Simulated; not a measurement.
Runs of the program on TaRu. It takes space group Cmmm (No. 65, orthorhombic). Conventional cell: a = 3.308 Å, b = 4.683 Å, c = 4.162 Å, α = 90.00°, β = 90.00°, γ = 90.00°. Ta (site symmetry mmm) is surrounded by 4 Ru at 2.66 Å and 4 Ta at 2.87 Å. Around Ru (site symmetry mmm) lie 4 Ta at 2.66 Å and 4 Ru at 2.87 Å. The cell comes from a database or a generator and needn't be the stable form of this composition.

```tsv
task	level	spin	cell	k mesh	points for each segment of the path	gap on the mesh (eV)	pressure (GPa)	relaxed volume (Å³/atom)
single point	HSE06	SOC, no magnetisation	as given	4 × 4 × 3	-	none	(b)	-
single point	B3LYP	off	as given	5 × 5 × 4	-	none	1.9	-
single point	PBE0	off	as given	5 × 5 × 4	-	none	-6.0	-
band structure	HSE03	off	as given	5 × 5 × 4	4	none	-5.8	-
single point	PBE0	SOC, no magnetisation	as given	4 × 4 × 3	-	none	-7.9	-
relaxation of cell and atoms	HSE06	off	relaxed	5 × 5 × 4	-	none	0.0	15.63
band structure	HSE06	off	as given	5 × 5 × 4	4	none	(a)	-
relaxation of cell and atoms	PBE0	off	relaxed	5 × 5 × 4	-	none	0.0	15.77
single point	PBEsol0	off	as given	5 × 5 × 4	-	none	-11.8	-
relaxation of cell and atoms	PBEsol0	off	relaxed	5 × 5 × 4	-	none	0.0	15.43
```

Alike in all rows: potentials or basis built-in PAW; cutoff (eV) 420; smearing fermi-dirac 0.05 eV; the mesh is coarse, so values aren't converged.

Estimate the missing entries.

(a) -6.2; (b) -8.0.

Caveats: all runs use coarse meshes; the PAW data sets come from PBE, with cores solved anew for the run's functional, which leaves a small shift of forces and pressure; the thresholds are loose for stress (some runs); the plane-wave basis is chosen anew once the cell has moved, so the energies of steps on either side of that aren't comparable (some runs); spin-orbit coupling is left out, which moves the levels of the heavy elements (some runs).

A k mesh can miss the band edges, and rows without SOC leave out spin-orbit coupling on Ru, Ta.

A gap of «none» marks a metal or a gap under the smearing width.

Time and hardware: 10 timed runs behind this (inputs of 2 atoms) needed 21 s to 4.6 min of wall time each (median 62 s), on 2 threads of various AMD EPYC, Arm Neoverse and Intel Xeon processors, plus one NVIDIA H100 GPU for 2 of the runs. For example: B3LYP single point, 21 s on 2 threads; HSE06 band structure, 36 s on one NVIDIA H100 GPU, with 2 threads; PBE0 cell relaxation, 78 s on 2 threads; HSE06 cell relaxation, 4.6 min on one NVIDIA H100 GPU, with 2 threads. The times give a sense of scale, and aren't a controlled comparison. The hosts were shared, and the program was a development build.
